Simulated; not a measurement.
# WO2 (100): a search for reconstruction

This session takes WO2 and sets out to test whether the (100) surface reconstructs in a wider cell.

Method: DFT PBEsol, scalar-relativistic, plane waves, PAW.

3 further runs of the same task are left out: 3 set aside as unsound or not needed.

## (1) The structure to begin with

It takes space group P4_2/mnm (No. 136, tetragonal). The conventional cell has a = 4.955 Å, b = 4.955 Å, c = 2.670 Å, α = 90.00°, β = 90.00°, γ = 90.00°. W (site symmetry mmm) has 6 O at 1.96 to 2.04 Å in its first shell of neighbours. O (site symmetry m2m) is surrounded by 3 W at 1.96 to 2.04 Å.

Coordinates:

```
W O
1.0
     4.95516    0.00000    0.00000
     0.00000    4.95516    0.00000
     0.00000    0.00000    2.66971
W O
2 4
Direct
  0.00000 0.00000 0.00000
  0.50000 0.50000 0.50000
  0.28032 0.28032 0.00000
  0.21968 0.78032 0.50000
  0.71968 0.71968 0.00000
  0.78032 0.21968 0.50000
```

This cell was relaxed beforehand with the same method: volume 10.93 Å³/atom, gap on the mesh none (metal).

## (2) The wider surface cell

Planes are indexed in the bulk's conventional cell (P4_2/mnm (No. 136)), a = 4.955 Å, b = 4.955 Å, c = 2.670 Å, α = 90.00°, β = 90.00°, γ = 90.00°.

A (100) slab, 7.1 Å thick as cut, with 15 Å of vacuum, in a 1×2 surface cell; its outer planes are O (top) and O (bottom).

The slab as cut. Layers, bottom to top:

```csv
plane,atoms per cell,height over the lowest (Å)
1,O2,0.00
2,W2,1.09
3,O4,2.33
4,W2,3.57
5,O4,4.80
6,W2,6.04
7,O2,7.13
```

## (3) Symmetric start

Input file input.yaml:

```yaml
crystal:
  lattice:
    - [2.6697137337, 0.0, 0.0]
    - [0.0, 9.9103298798, 0.0]
    - [0.0, 0.0, 22.1322961733]
  atoms:
    - { symbol: O, position: [0.5, 0.1098415118, 0.3388713011] }
    - { symbol: O, position: [0.5, 0.6098415118, 0.3388713011] }
    - { symbol: W, position: [0.0, 0.0, 0.3880557873] }
    - { symbol: W, position: [0.0, 0.5, 0.3880557873] }
    - { symbol: O, position: [0.5, 0.3901584882, 0.4372402736] }
    - { symbol: O, position: [0.5, 0.8901584882, 0.4372402736] }
    - { symbol: O, position: [0.0, 0.1401584882, 0.4508155138] }
    - { symbol: O, position: [0.0, 0.6401584882, 0.4508155138] }
    - { symbol: W, position: [0.5, 0.25, 0.5] }
    - { symbol: W, position: [0.5, 0.75, 0.5] }
    - { symbol: O, position: [0.0, 0.3598415118, 0.5491844862] }
    - { symbol: O, position: [0.0, 0.8598415118, 0.5491844862] }
    - { symbol: O, position: [0.5, 0.1098415118, 0.5627597264] }
    - { symbol: O, position: [0.5, 0.6098415118, 0.5627597264] }
    - { symbol: W, position: [0.0, 0.0, 0.6119442127] }
    - { symbol: W, position: [0.0, 0.5, 0.6119442127] }
    - { symbol: O, position: [0.5, 0.3901584882, 0.6611286989] }
    - { symbol: O, position: [0.5, 0.8901584882, 0.6611286989] }
basis:
  ecutwfc: 420
kpoints:
  mp_grid: { grid: [13, 4, 1] }
hamiltonian:
  xc: pbesol
scf:
  occupations: { method: gaussian, width: 0.1 }
output:
  forces: true
  eigenvalues: true
  write_density: true
  write_potential: true
  elf: true
  volumetric_format: npy
relax:
  adjacent_minimum: "off"
  f_tol: 0.02
  max_steps: 90
  constraints: [{ sites: [0, 1, 2, 3, 4, 5, 6, 7] }]
efield:
  axis: 3
  dipole_correction: true
  ramp_width: 0.04
```

Command:

```console
> dft run input.yaml --threads 4 --pin off --max-ram 10240MiB --backend cpu --events-out ev --progress --plain --runs-dir out
```

The program printed:

```text
Warning: RAYON_NUM_THREADS=4 ignored (pool sized by the plan → 4); use --threads N
Engine: dft, aarch64-unknown-linux-gnu
Pseudopotentials: kind: paw
Pseudopotential: O, paw, valence charge 6, recommended cutoff 420 eV (normal), O.paw
Pseudopotential: W, paw, valence charge 14, recommended cutoff 420 eV (normal), W.paw
Functional definition: PBEsol
  exchange = pbesol_x
  correlation = pbesol_c
Crystal: 18 atoms, lattice volume = 585.571 Å³
Basis set: ecut = 420 eV, 11509 PW (Γ), exchange–correlation on 36×144×300 points (8 copies of the dense FFT grid, shifted against one another)
Bands: 96, of which v1, the nominal top of the filled ones, is band 78 counted from 1 (77 counted from 0)
Symmetry: 4 space group operations
k-points: 21 of 52 (time reversal used)
Non-local potential: O, projectors of the file, l = 0: 2, l = 1: 2, l = 2: 1
Non-local potential: W, projectors of the file, l = 0: 3, l = 1: 2, l = 2: 2, l = 3: 1
PAW form: soft (Blöchl's): semilocal exchange-correlation on the pseudo side does not see the compensation charge
PAW frozen core: O, regenerated for the run's functional, and the local potential with it (the file was generated under x = pbe(κ = 0.804, μ = 0.2195149727645171), c = pbe(β = 0.06672455060314922))
PAW frozen core: W, regenerated for the run's functional, and the local potential with it (the file was generated under x = pbe(κ = 0.804, μ = 0.2195149727645171), c = pbe(β = 0.06672455060314922))
PAW one-centre angular grid: O, 110 points (default); XC on 64 Gauss nodes
PAW one-centre angular grid: W, 590 points (default); XC on 64 Gauss nodes
Initial density: superposition of atomic densities (neutral atoms: chi_scale 0, normalization atom), corrected by the library's trained network
Initial wavefunctions: pseudopotential atomic-orbital guess
Functional: x = pbesol(κ = 0.804, μ = 0.12345679012345678), c = pbesol(β = 0.046)
SCF iter   1: F=—  HF=-68264.476198 eV  |F-HF|=—  |Δ(HF+E_count)|=         —  Δρ=1.15e-2  dr2=9.14e-1  ethr=1.77e-3  p=0.000 e·Å  D=6.66e-14 V/Å  ΔV_dip=-0.00 eV  dr2_dipole=2.37e-7  V_vac-E_F(+/−)=5.47/5.47 eV  ⟨swp⟩=7.3  Hψ=9121  notcnv=0  defer=12
efield: sawtooth ramp at fractional position 0.9800 (placed from the atoms, in the widest stretch of the axis that holds none; the zero of the levels goes with the place), width 0.0400; the density the first Hamiltonian is built on has a dipole p = 0.000 e·Å; the dipole correction subtracts the counter field D = 6.66e-14 V/Å, which shifts the + side's vacuum level by -0.00 eV against the − side's; the planar-averaged density in the ramp window peaks in size at 1.1e-5 e/Å³
preconditioner: auto → LDOS  [metal: Δε(μ)=0.010 eV  Ē_g=10.057 eV  σ=0.100 eV  W_gap=0.05  n_scr=84 (ndim 8)  ℏωp=15.9 eV  f_vac=0.597  D(μ)=13.14/eV (n_scr^D=72)  β→1.0]
SCF iter   2: F=—  HF=-68264.405184 eV  |F-HF|=—  |Δ(HF+E_count)|=   7.10e-2  Δρ=6.98e-3  dr2=2.13e-1  ethr=5.86e-4  p=-0.000 e·Å  D=-6.10e-6 V/Å  ΔV_dip=0.00 eV  dr2_dipole=1.35e-7  V_vac-E_F(+/−)=5.58/5.58 eV  ⟨swp⟩=2.0  Hψ=3455  notcnv=0  defer=185
SCF iter   3: F=—  HF=-68264.366919 eV  |F-HF|=—  |Δ(HF+E_count)|=   3.83e-2  Δρ=1.57e-3  dr2=1.72e-2  ethr=1.36e-4  p=-0.000 e·Å  D=-4.33e-6 V/Å  ΔV_dip=0.00 eV  dr2_dipole=5.79e-8  V_vac-E_F(+/−)=5.57/5.57 eV  ⟨swp⟩=2.0  Hψ=3093  notcnv=0  defer=185
SCF iter   4: F=—  HF=-68264.364754 eV  |F-HF|=—  |Δ(HF+E_count)|=   2.17e-3  Δρ=3.07e-4  dr2=1.72e-3  ethr=1.10e-5  p=-0.000 e·Å  D=-2.36e-6 V/Å  ΔV_dip=0.00 eV  dr2_dipole=1.92e-8  V_vac-E_F(+/−)=5.56/5.56 eV  ⟨swp⟩=2.3  Hψ=2940  notcnv=0  defer=185
SCF iter   5: F=—  HF=-68264.364609 eV  |F-HF|=—  |Δ(HF+E_count)|=   1.45e-4  Δρ=8.92e-5  dr2=7.20e-5  ethr=1.10e-6  p=-0.000 e·Å  D=-1.10e-6 V/Å  ΔV_dip=0.00 eV  dr2_dipole=3.81e-9  V_vac-E_F(+/−)=5.56/5.56 eV  ⟨swp⟩=2.2  Hψ=2922  notcnv=0  defer=179
SCF iter   6: F=—  HF=-68264.364651 eV  |F-HF|=—  |Δ(HF+E_count)|=   4.22e-5  Δρ=3.13e-5  dr2=1.47e-5  ethr=6.41e-9  p=-0.000 e·Å  D=-4.87e-7 V/Å  ΔV_dip=0.00 eV  dr2_dipole=6.07e-10  V_vac-E_F(+/−)=5.55/5.55 eV  ⟨swp⟩=24.1  Hψ=25101  notcnv=0
iter 7 did not close the SCF: its close was put off until two iterations running show no level that it waits for move by more than its bar (scf_convergence_deferred on its scf_iter line)
SCF iter   7: F=-68264.364658 eV  HF=-68264.364657 eV  |F-HF|=1.10e-6  |Δ(HF+E_count)|=   5.19e-6  Δρ=1.48e-5  dr2=1.93e-6  ethr=6.41e-9  p=-0.000 e·Å  D=-2.27e-7 V/Å  ΔV_dip=0.00 eV  dr2_dipole=7.03e-11  V_vac-E_F(+/−)=5.55/5.55 eV  ⟨swp⟩=16.3  Hψ=20031  notcnv=0
SCF iter   8: F=-68264.364659 eV  HF=-68264.364658 eV  |F-HF|=5.62e-7  |Δ(HF+E_count)|=   1.74e-6  Δρ=4.84e-6  dr2=2.14e-7  ethr=1.24e-9  p=-0.000 e·Å  D=-9.95e-8 V/Å  ΔV_dip=0.00 eV  dr2_dipole=6.21e-12  V_vac-E_F(+/−)=5.55/5.55 eV  ⟨swp⟩=11.2  Hψ=17107  notcnv=0
SCF 1 converged in 8 iterations: F = -68264.364659 eV  dr2 = 2.14e-7
relax step   1: F+E_penalty+E_count = -68264.36465895 eV  Δ(F+E_penalty+E_count) = +0.000e0 eV  max|allowed force component| = 4.464e0 eV/Å  Δτ_max = 0.0000 Å  (8 SCF iters, dr2 threshold 1.00e-5 eV, accepted)
[... from here on, the SCF cycles and remarks between the steps are left out ...]
relax step   2: F+E_penalty+E_count = -68265.30675280 eV  Δ(F+E_penalty+E_count) = -9.421e-1 eV  max|allowed force component| = 1.276e0 eV/Å  Δτ_max = 0.1262 Å  (7 SCF iters, dr2 threshold 1.00e-4 eV, accepted)
relax step   3: F+E_penalty+E_count = -68265.76815369 eV  Δ(F+E_penalty+E_count) = -4.614e-1 eV  max|allowed force component| = 9.542e-1 eV/Å  Δτ_max = 0.1949 Å  (5 SCF iters, dr2 threshold 1.00e-4 eV, accepted)
relax step   4: F+E_penalty+E_count = -68266.09681558 eV  Δ(F+E_penalty+E_count) = -3.287e-1 eV  max|allowed force component| = 8.514e-1 eV/Å  Δτ_max = 0.2000 Å  (5 SCF iters, dr2 threshold 7.44e-5 eV, accepted)
relax step   5: F+E_penalty+E_count = -68266.35204893 eV  Δ(F+E_penalty+E_count) = -2.552e-1 eV  max|allowed force component| = 4.893e-1 eV/Å  Δτ_max = 0.1941 Å  (5 SCF iters, dr2 threshold 1.00e-4 eV, accepted)
relax step   6: F+E_penalty+E_count = -68266.42585739 eV  Δ(F+E_penalty+E_count) = -7.381e-2 eV  max|allowed force component| = 1.034e-1 eV/Å  Δτ_max = 0.1887 Å  (5 SCF iters, dr2 threshold 7.90e-5 eV, accepted)
relax step   7: F+E_penalty+E_count = -68266.42676273 eV  Δ(F+E_penalty+E_count) = -9.053e-4 eV  max|allowed force component| = 9.280e-2 eV/Å  Δτ_max = 0.0111 Å  (6 SCF iters, dr2 threshold 6.68e-7 eV, accepted)
relax step   8: F+E_penalty+E_count = -68266.42712903 eV  Δ(F+E_penalty+E_count) = -3.663e-4 eV  max|allowed force component| = 9.246e-3 eV/Å  Δτ_max = 0.0036 Å  (5 SCF iters, dr2 threshold 5.38e-7 eV, accepted)
relax step   9: F+E_penalty+E_count = -68266.42712922 eV  Δ(F+E_penalty+E_count) = -1.979e-7 eV  max|allowed force component| = 9.261e-3 eV/Å  Δτ_max = 0.0000 Å  (3 SCF iters, accepted)
WARN: The output density's exchange-correlation potential varies sharply where the density is thin. Do not read a vacuum level from v_tot or v_xc, or from such a field of the output density. On a cell that repeats whose density bears no net charge and no dipole along the vacuum's axis use v_es (v_loc + v_h of the components); under efield.dipole_correction with no amplitude use v_es + v_field, which holds any external_charges[].barrier, or the levels of the report's work_function block, which leave it out; under a non-zero efield.amplitude the vacuum is tilted and has no level; on a cell that repeats and bears such a dipole with no correction it is tilted too, and efield.dipole_correction with no amplitude gives each side of its ramp a level where efield: is served; in a cell that repeats whose density bears a net charge (total_charge, or a fill off its count) it is curved and has none; of a slab under crystal.periodic whose density bears no net charge use v_es, which has a level on each side, short of where the two are joined; of another it falls or rises all the way out and has none; of a slab beside external_charges read slab_vacuum_level instead, which it has where they leave it neutral. The grid or the basis barely resolves most such structure, and the values can differ between equally converged runs; as a rule a tighter scf.convergence.dr2_threshold does not remove it. Where the density itself ripples (under the LDA too) a higher basis.ecutwfc lessens it. The files hold the spikes' plane waves up to the density's cutoff. Files: v_tot_of_output_density and the like, and their columns of v_z.tsv (output.write_potential); v_xc_of_output_density and the like, and their columns of v_comp_z.tsv (output.write_potential_components). Measured: with its Gaussian average of σ = 0.25 Å subtracted twice, the exchange-correlation potential is over 0.1 eV at 788 of the grid points where the equally averaged density (valence and model cores) is under 1e-3 e/Å³, and 0.574 eV at the most among them, at an averaged density of 8.6e-4 e/Å³. The input density's (outcome.potential() and, of a run that writes arrays, v_tot and v_xc) is over 0.1 eV, so measured, at 660 points of its own thin density, 0.572 eV at the most. See output.write_potential in the manual, Limitations
SCF converged after 3 iterations
Free energy (F): -68266.427129 eV
Harris-Foulkes:  -68266.427129 eV  (|F-HF|=1.35e-9)
Internal energy: -68266.402082 eV  (E = F + TS)
E sigma→0 (E₀):  -68266.414606 eV
Entropy (-TS):   -0.025047 eV (-1.391 meV/atom)
Fermi energy:    1.256080 eV
Dipole field:    D = -0.018108 V/Å  (p = -0.058600 e·Å, saw-weighted, corrected)
Work function:   Φ+ = 5.9481 eV   Φ− = 5.5473 eV
Levels:          The Fermi level and band energies are counted from a zero that moves with the ramp; work functions are not
--- Per-component energies (eV) ---
  E_band       = -3072.237026
  E_kinetic    = 4793.980452
  E_local      = -143122.112393  (includes V_loc(G=0)·N_el)
  E_nonlocal   = 599.255953
  E_hartree    = 69191.527866
  E_xc         = -2452.598316
  E_vxc        = -2536.205165  (∫ρ·V_xc dr)
  E_paw        = -52443.904034  (= ΣΔE_a)
  E_vpaw       = -1190.250514  (= ΣTr[D̂ρ^β])
  E_aug_tail   = 0.028909  (compensation charges beyond the density's cutoff)
  E_efield     = 0.000531  (sawtooth field / dipole correction)
  E_vefield    = 0.012487  (∫n·V_field dr)
  E_ewald      = 55165.664742
  E_core_change = 1.754208  (= ΣΔE_core)
  E_smearing   = -0.025047  (= −TS)
  E_closure    = 0.000000  (closes the sum)
  Σ components = -68266.427129   (vs F -68266.427129, Δ=0.00e0)
--- Forces (eV/Å), atoms counted from 1 ---
  atom   1  O      0.00000000    -2.66690091     1.74223498
  atom   2  O      0.00000000    -2.66690091     1.74223498
  atom   3  W     -0.00000000     4.81388295    -1.63488221
  atom   4  W     -0.00000000     4.81388295    -1.63488221
  atom   5  O      0.00000000    -0.91137792     0.21402874
  atom   6  O      0.00000000    -0.91137792     0.21402874
  atom   7  O      0.00000000    -1.23307989    -0.32548260
  atom   8  O      0.00000000    -1.23307989    -0.32548260
  atom   9  W      0.00000000    -0.00829972     0.00666383
  atom  10  W      0.00000000    -0.00829972     0.00666383
  atom  11  O     -0.00000000    -0.00547258    -0.00382469
  atom  12  O     -0.00000000    -0.00547258    -0.00382469
  atom  13  O      0.00000000     0.00926109    -0.00159980
  atom  14  O      0.00000000     0.00926109    -0.00159980
  atom  15  W      0.00000000    -0.00020946     0.00258854
  atom  16  W      0.00000000    -0.00020946     0.00258854
  atom  17  O      0.00000000     0.00221523     0.00028074
  atom  18  O      0.00000000     0.00221523     0.00028074
  max |Σ_I F_I| component: 3.76e-5 eV/Å
--- Band table (eV; the first three rows and the last of 21) ---
  k-point 0: bands = ["-74.3271", "-74.3271", "-74.2356", "-74.2356", "-74.1296", "-74.1296", "-39.0363", "-39.0342", "-38.7940", "-38.7923", "-38.6872", "-38.6866", "-38.6026", "-38.5956", "-38.5641", "-38.5580", "-38.4453", "-38.4434", "-37.9605", "-37.9603", "-37.8223", "-37.8212", "-37.7930", "-37.7917", "-20.3446", "-20.0344", "-19.7790", "-19.5040", "-19.4600", "-19.4389", "-19.0746", "-18.9902", "-17.7263", "-17.7022", "-16.8454", "-16.8377", "-8.4080", "-8.3487", "-8.0405", "-7.9356", "-7.2450", "-7.0584", "-6.9470", "-6.2415", "-6.1164", "-5.8068", "-5.6265", "-5.5291", "-4.9729", "-4.9253", "-4.8592", "-4.7690", "-4.7413", "-4.4634", "-4.3203", "-4.3150", "-4.3110", "-3.9931", "-3.8949", "-3.5194", "-3.4694", "-3.4636", "-3.3614", "-2.9919", "-2.9550", "-2.7486", "-2.6909", "-2.5321", "-2.4855", "-2.4851", "-1.9056", "-1.8542", "-1.3215", "-1.3105", "-0.3832", "-0.3465", "0.4287", "0.4852", "1.0534", "1.9012", "1.9152", "2.2930", "2.5905", "2.6096", "2.6275", "2.7923", "2.8597", "2.9287", "3.0087", "3.7392", "3.7434", "3.7560", "4.2817", "4.4517", "4.7316", "5.3894"]
[... 3 lines left out ...]
--- Relaxed structure (9 steps of the walk, 9 accepted, 0 SCFs on fresh bases) ---
  F+E_penalty+E_count = -68266.42712922 eV   max|allowed force component| = 9.261e-3 eV/Å
  atoms:
    - { symbol: O, position: [0.5, 0.1098415118, 0.3388713011] }
    - { symbol: O, position: [0.5, 0.6098415118000001, 0.3388713011] }
    - { symbol: W, position: [0.0, 0.0, 0.3880557873] }
    - { symbol: W, position: [0.0, 0.5, 0.3880557873] }
    - { symbol: O, position: [0.5, 0.39015848820000004, 0.43724027360000006] }
    - { symbol: O, position: [0.5, 0.8901584882, 0.43724027360000006] }
    - { symbol: O, position: [0.0, 0.1401584882, 0.4508155138] }
    - { symbol: O, position: [0.0, 0.6401584882000001, 0.4508155138] }
    - { symbol: W, position: [0.5, 0.2518432778896169, 0.49817411410303597] }
    - { symbol: W, position: [0.5, 0.7518432778896169, 0.49817411410303597] }
    - { symbol: O, position: [-7.387130081243922e-32, 0.3613518997068208, 0.5502455791541088] }
    - { symbol: O, position: [-7.387130081243922e-32, 0.8613518997068207, 0.5502455791541088] }
    - { symbol: O, position: [0.5, 0.12242319052352373, 0.5697930912621146] }
    - { symbol: O, position: [0.5, 0.6224231905235238, 0.5697930912621146] }
    - { symbol: W, position: [-4.72776325199611e-30, -0.00017942115817379584, 0.6075259324006799] }
    - { symbol: W, position: [-4.72776325199611e-30, 0.4998205788418262, 0.6075259324006799] }
    - { symbol: O, position: [0.5, 0.47921054730996243, 0.669979795282026] }
    - { symbol: O, position: [0.5, 0.9792105473099623, 0.669979795282026] }
```

Run time: 6.5 min. Hardware: 4 threads of Arm Neoverse V2, shared host; peak memory 1.9 GiB.

Relaxation path:

```
step  energy from step 1 (eV/cell)  largest force component (eV/Å)
   1                        0.0000                          4.4644
   2                       -0.9421                          1.2758
   3                       -1.4035                          0.9542
   4                       -1.7322                          0.8514
   5                       -1.9874                          0.4893
   6                       -2.0612                          0.1034
   7                       -2.0621                          0.0928
   8                       -2.0625                          0.0092
   9                       -2.0625                          0.0093
```

Step 1 is the start.

The cell repeats along c, and a dipole correction in the vacuum removes the field between the copies.

Atoms 1, 2, 3, 4, 5, 6, 7, 8, counted from 1, stay fixed.

From the log: work function 5.95 eV (top face), 5.55 eV (bottom face); dipole along +c -0.059 e·Å per cell.

Plane-averaged electrostatic potential energy of an electron across the slab, counted from the Fermi level:

z (Å), V (eV) and a bar:
```
     1.77       5.55 #############################
     2.07       5.55 #############################
     2.66       5.55 #############################
     2.95       5.55 #############################
     3.25       5.55 #############################
     3.84       5.55 #############################
     4.13       5.55 #############################
     4.43       5.55 #############################
     4.72       5.55 #############################
     5.31       5.54 #############################
     5.61       5.52 #############################
     5.90       5.49 #############################
     6.49       5.09 #############################
     6.79       4.24 ###########################
     7.08       1.16 ######################
     7.67      -4.49 ############
     7.97      -6.77 ########
     8.26      -9.11 ####
     8.85      -9.93 ###
     9.15      -7.91 ######
     9.44      -7.59 #######
     9.74      -8.83 #####
    10.33      -7.94 ######
    10.62      -9.19 ####
    10.92     -11.07 #
    11.51      -8.09 ######
    11.80      -6.35 #########
    12.10      -7.12 ########
    12.69      -9.88 ###
    12.98     -10.89 #
    13.28     -11.53 
    13.57     -11.29 
    14.16      -4.09 #############
    14.46      -2.40 ################
    14.75      -1.92 #################
    15.35       3.09 #########################
    15.64       5.22 #############################
    15.94       5.70 ##############################
    16.53       5.92 ##############################
    16.82       5.94 ##############################
    17.12       5.94 ##############################
    17.71       5.95 ##############################
    18.00       5.95 ##############################
    18.30       5.95 ##############################
    18.59       5.95 ##############################
    19.18       5.95 ##############################
    19.48       5.95 ##############################
    19.77       5.95 ##############################
    20.36       5.95 ##############################
    20.66       5.95 ##############################
```

Density in a lattice plane of the grid's cell (edges 9.91 and 22.13 Å, at 0.500 of the third edge), which holds O and W.

Values in e/Å³, 12 rows by 6 columns:
```
0.00 0.00 0.00 0.00 0.00 0.00
0.00 0.00 0.00 0.00 0.00 0.00
0.01 0.00 0.00 0.01 0.00 0.00
6.44 0.01 0.04 6.44 0.01 0.04
0.38 2.67 0.07 0.38 2.67 0.07
0.02 1.45 1.74 0.02 1.45 1.74
0.35 0.07 1.06 0.35 0.07 1.06
0.27 2.27 0.01 0.27 2.27 0.01
0.00 0.00 0.00 0.00 0.00 0.00
0.00 0.00 0.00 0.00 0.00 0.00
0.00 0.00 0.00 0.00 0.00 0.00
0.00 0.00 0.00 0.00 0.00 0.00
```
Columns run along the first of these edges and rows up along the second, over one cell in 6 and 12 even steps from the bottom left corner. Atoms in the plane (fractional): O at (0.11, 0.34), O at (0.61, 0.34), O at (0.39, 0.44), O at (0.89, 0.44), W at (0.25, 0.50), W at (0.75, 0.50), O at (0.12, 0.57), O at (0.62, 0.57), O at (0.48, 0.67), O at (0.98, 0.67).

ELF in the same plane.

Ten even steps from ' ' (0.00) to '@' (0.88):
```
                    
                    
                    
                    
..      ....      ..
@@--    %%@@--    %%
%%::    ##%%::    ##
==%%##  ::==%%##  ::
..%%++..  ..%%++..  
  ..%%%%..  ..%%%%..
--  ..==**--  ..==**
--::  --**--::  --**
==++%%  ++==++%%  ++
--%%**    --%%**    
                    
                    
                    
                    
                    
                    
```
Columns run along the first of these edges and rows up along the second, over one cell in 10 and 20 even steps from the bottom left corner. Atoms in the plane (fractional): O at (0.11, 0.34), O at (0.61, 0.34), O at (0.39, 0.44), O at (0.89, 0.44), W at (0.25, 0.50), W at (0.75, 0.50), O at (0.12, 0.57), O at (0.62, 0.57), O at (0.48, 0.67), O at (0.98, 0.67).

Both are smooth fields of the valence electrons: close to the nuclei they are not physical.

Maxima of ELF outside the ion cores: 0.89 beside O, off the lines to its neighbours, 0.6 Å from O; 0.84 in the shell around O, 0.6 Å from O; 0.56 between the atoms, 1.4 Å from W.

[end of part 1 of 3]
